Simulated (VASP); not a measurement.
Write an ASE script for VASP 6.6.1 that does the following.

* Task: single point
* Functional: PBEsol
* Potentials or basis: VASP PAW PBE potentials, release 64 (Se_GW, Ti_sv_GW)
* Cutoff: 550 eV
* k mesh: 9 × 9 × 5
* Occupations: gaussian, width 0.05 eV
* Spin: no spin polarisation
* Further INCAR settings: ALGO = Normal; EDIFF = 1.00e-07; NBANDS = 19

The structure of TiSe2 lies in TiSe2.xyz:

```xyz
3
Lattice="3.5360000000 0.0000000000 0.0000000000 -1.7680000000 3.0622658278 0.0000000000 0.0000000000 0.0000000000 6.0040000000" Properties=species:S:1:pos:R:3 pbc="T T T"
Se     1.7680000002      1.0207552758      4.4717792000
Se    -0.0000000002      2.0415105520      1.5322208000
Ti     0.0000000000      0.0000000000      0.0000000000
```

The input as run:

run.py

```python
from ase.calculators.vasp import Vasp
from ase.dft.bandgap import bandgap
from ase.io import read

atoms = read('TiSe2.xyz')
calc = Vasp(
    directory='calc',
    xc='pbesol',
    pp='PBE',
    setups='gw',
    prec='Accurate',
    encut=550,
    ediff=1e-07,
    ismear=0,
    sigma=0.05,
    lreal=False,
    lasph=True,
    nelm=60,
    algo='Normal',
    isif=2,
    lwave=False,
    lcharg=False,
    kpts=[9, 9, 5],
    gamma=True,
    nbands=19,
)
atoms.calc = calc

print('energy (eV):', atoms.get_potential_energy())
print('free energy (eV):', atoms.get_potential_energy(force_consistent=True))
print('forces (eV/A):')
print(atoms.get_forces())
print('stress (eV/A^3, Voigt):', atoms.get_stress())
print('Fermi level (eV):', calc.get_fermi_level())
gap, top, bottom = bandgap(calc)
print('band gap (eV):', gap, 'from (spin, k, band)', top, 'to', bottom)
```

Potentials or basis: VASP PAW PBE potentials, release 64 (Se_GW, Ti_sv_GW).

Command:

```console
$ python run.py
```

Results of the run:

| Property | Result |
| --- | --- |
| Pressure | -2.6 GPa |
| Largest force | 0.084 eV/Å |
| Band gap on the k mesh | none (metal or under the smearing width) |

Caveat: the PAW data sets were made with another functional, which shifts forces and pressure a little; this functional lacks dispersion, which binds the layers, so the pressure and a relaxed spacing across them are unreliable.

It took 44 s on 1 thread of Intel(R) Xeon(R) 6975P-C (Granite Rapids) (shared host), peak memory 0.24 GiB.
